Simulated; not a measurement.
**NbInS₂: how the k-point mesh moves the results**

Computed with DFT PBE, scalar-relativistic, plane waves, PAW.

```
CELL_PARAMETERS angstrom
3.33886 0.00000 0.00000
-1.66943 2.89154 0.00000
0.00000 0.00000 8.74561
ATOMIC_POSITIONS crystal
Nb 0.66667 0.33333 0.50000
In 0.33333 0.66667 0.00000
S 0.33333 0.66667 0.67895
S 0.33333 0.66667 0.32105
```

| Quantity | Value |
| --- | --- |
| plane-wave cutoff | 420 eV |
| occupation rule | Gaussian smearing, 0.1 eV |
| spin treatment | unpolarised |

The atoms are held and the k-point mesh is swept. Energies are extrapolated to zero smearing and count from the reference run, 24×24×8. The cell isn't necessarily relaxed at this level. The meshes are Γ-centred. Pressure is positive in compression.

```
   mesh  ΔE (meV/atom) P (GPa) largest change of a force component (eV/Å) irreducible points
  3×3×1          -10.1     0.37                                       0.373                   3
  6×6×2           8.92     0.18                                       0.007                  14
  9×9×4           3.30     0.11                                       0.009                  36
12×12×4           0.82     0.18                                       0.032                  57
15×15×6           0.72     0.10                                       0.009                 108
18×18×6           0.59     0.09                                       0.011                 148
21×21×8           0.04     0.11                                       0.002                 240
24×24×8           0.00     0.10                                       0.000                 305
```

5 further runs of this set didn't finish or converge.

Run times: 8 timed runs behind this (PBE single point; inputs of 4 atoms) took 0.57 to 14 s of wall time each (median 4 s), on 2 threads (processor not recorded). The program was a development build.
